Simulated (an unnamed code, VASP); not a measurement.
# Two plane-wave programs on Sn

INCAR

```
  PREC = Accurate
  ENCUT = 600
  EDIFF = 1E-7
  ISMEAR = -1
  SIGMA = 0.05
  LREAL = False
  LASPH = True
  NELM = 60
  ALGO = Fast
  ISIF = 3
  LWAVE = False
  LCHARG = False
  GGA = RP
  IVDW = 12
  IBRION = 2
  NSW = 60
  EDIFFG = -0.01
```

The input KPOINTS:

```
regular mesh
0
Gamma
  10 10 10
```

POSCAR

```
Sn
1.0
   -1.8946518192      1.8946518192      1.8946518192
    1.8946518192     -1.8946518192      1.8946518192
    1.8946518192      1.8946518192     -1.8946518192
Sn
1
Direct
    0.0000000000      0.0000000000      0.0000000000
```

File input.yaml:

```yaml
crystal:
  lattice:
    - [-1.8946518192, 1.8946518192, 1.8946518192]
    - [1.8946518192, -1.8946518192, 1.8946518192]
    - [1.8946518192, 1.8946518192, -1.8946518192]
  atoms:
    - { symbol: Sn, position: [0.0, 0.0, 0.0] }
hamiltonian:
  xc: rpbe
  pseudopotentials: { kind: paw }
  dispersion: d3bj
kpoints:
  mp_grid: { grid: [10, 10, 10] }
scf:
  occupations: { method: fermi_dirac, width: 0.05 }
output:
  forces: true
  stress: true
  eigenvalues: true
  write_density: true
  write_potential: true
  elf: true
  volumetric_format: npy
relax:
  f_tol: 0.01
  max_steps: 40
  cell: { stress_tol: 0.05 }
```

This isn't the form of Sn at room conditions, which is tetragonal (white tin).

Alike in both runs: task relaxation of cell and atoms; functional RPBE; dispersion D3(BJ); k mesh 10 × 10 × 10; occupations fermi-dirac, width 0.05 eV; no spin polarisation.

```csv
,VASP,unnamed code
version,VASP 6.6.1,unnamed code
potentials or method,"VASP PAW PBE potentials, release 64 (Sn_d)",unnamed-code PAW
plane-wave cutoff (eV),600,420
valence electrons in the cell,14,14
```

```csv
,VASP,unnamed code,unnamed code less VASP
"gap on the k mesh at the Fermi level, each at its own relaxed structure (eV)",none,none,-
relaxed volume (Å³/atom),20.58,20.58,0.000
relaxed cell length with the largest relative difference (Å),2.990,2.990,0.0000
energy change over the relaxation (meV/atom),-477,-477,-0.6
```

A gap of «none» marks a metal or a gap that the smearing closes.

Caveats: the volume moved by over 15 %; pairwise dispersion overbinds metals, which lowers pressure and volume; the PAW data sets were made with another functional, which shifts forces and pressure a little (VASP); the plane-wave basis is chosen anew once the cell has moved, so the energies of steps on either side of that aren't comparable (unnamed code); the PAW data sets come from PBE, with cores solved anew for the run's functional, which leaves a small shift of forces and pressure (unnamed code).

Time and hardware:

|  | VASP | unnamed code |
| --- | --- | --- |
| wall time | not given | 3.1 s |
| run on | 1 core | 2 threads |
| processor | Intel Xeon Platinum 8488C (Sapphire Rapids) | Arm Neoverse V2 |
| launch command | `mpirun -np 1 vasp_std > vasp.out` | `dft run input.yaml --threads 2 --pin off --max-ram 5632MiB --backend cpu --events-out ev --progress --plain --runs-dir out` |

Each run was timed once on a shared host, so it is rough. The unnamed code's time covers its whole relaxation, of 6 steps. The unnamed code was a development build. These times show the scale of the cost.
